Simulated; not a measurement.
An input (plane waves, PAW) for MnPt3 that has something wrong with it:

```yaml
crystal:
  lattice:
    - [3.9070398973, 0.0, 0.0]
    - [0.0, 3.9070398973, 0.0]
    - [0.0, 0.0, 3.9070398973]
  atoms:
    - { symbol: Mn, position: [0.0, 0.0, 0.0], spin: 3.5 }
    - { symbol: Pt, position: [0.0, 0.5, 0.5] }
    - { symbol: Pt, position: [0.5, 0.0, 0.5] }
    - { symbol: Pt, position: [0.5, 0.5, 0.0] }
basis:
  ecutwfc: 500
  ecutrho_ratio: 4
kpoints:
  mp_grid: { grid: [8, 8, 8] }
hamiltonian:
  xc: r2scan
scf:
  occupations: { method: gaussian, width: 2.0 }
  max_iter: 80
output:
  forces: true
  stress: true
magnetization:
  spin_polarized: true
```

Launched as:
```sh
dft run input.yaml --threads 4 --pin off --max-ram 7168MiB --backend cpu --events-out ev --progress --plain --runs-dir out
```

What the program printed:

SCF trace (energy estimate counted from the last row):
```tsv
iteration	ΔE (eV)	density residual (eV)	M (μB)
1	-1.584	2.58e1	3.221
2	-0.666	7.62e0	3.208
3	0.018	6.71e-1	3.229
4	0.153	1.76e-1	3.246
5	0.053	4.07e-2	3.287
6	0.035	3.31e-2	3.302
7	0.014	1.98e-2	3.321
8	1.4e-03	1.74e-3	3.354
9	8.8e-04	7.28e-4	3.359
10	9.3e-05	3.48e-4	3.373
11	2.3e-05	1.38e-4	3.373
…	…	…	…
14	1.0e-06	2.80e-6	3.371
15	0.000	4.54e-7	3.372
16	0.000	8.06e-9	3.372
17	0.000	2.12e-8	3.372
```

```
SCF 1 converged in 17 iterations: F = -41519.211524 eV  dr2 = 2.12e-8
SCF converged after 17 iterations
Magnetization: 3.3715 μB (36.1858 up, 32.8142 down)
Absolute magnetization: 3.5961 μB (∫|ρ↑−ρ↓|, with the PAW one-centre terms)
Per-site moments (μB) at R_I (Å): [(3.22432, 1.13961), (0.04216, 1.13961), (0.04216, 1.13961), (0.04216, 1.13961)]
Free energy (F): -41519.211524 eV
E sigma→0 (E₀):  -41516.022591 eV
Entropy (-TS):   -6.377866 eV (-1594.466 meV/atom)
Fermi energy:    21.517597 eV
--- Forces (eV/Å), atoms counted from 1 ---
  atom   1  Mn     0.00000000     0.00000000     0.00000000
  atom   2  Pt     0.00000000     0.00000000     0.00000000
  atom   3  Pt     0.00000000     0.00000000     0.00000000
  atom   4  Pt     0.00000000     0.00000000     0.00000000
--- Stress (GPa, compression-positive) ---
        5.120780       0.000000       0.000000
        0.000000       5.120780       0.000000
        0.000000       0.000000       5.120780
  P = ⅓ Tr σ = 5.1208 GPa (51.208 kbar)
```

Task: What is wrong with it?

Result: A smearing of electronvolts. Against the sound input: scf.occupations: {"method": "gaussian", "width": 0.05} → {"method": "gaussian", "width": 2.0} (the cap on iterations is only a precaution).

The run converged all the same; its pressure of 5 GPa shows the fault against the sound run's. Its energy lies 100 meV/atom from the sound one. Cost: 11 s on 4 threads of Arm Neoverse V2 (shared host), peak memory 0.63 GiB. The run before the change (r²SCAN, 500 eV, 8×8×8 mesh) gave:

```tsv
run	P (GPa)	gap on the mesh (eV)	cell moment (μB)	largest force component (eV/Å)
sound	0.0	metal	4.35	0.000
spoiled	5.1	metal	3.37	0.000
```

The two runs also differ in their start: the sound one had the moments 4.45, 0.00, 0.00, 0.00 μB typed, and went on from the state of an earlier run.

The chain of runs began from a cell as deposited in COD, expanded in volume.

Of that run: The run wasn't fully tested for a lower electronic state. Only parallel moments were tried, so the real magnetic order may be another.
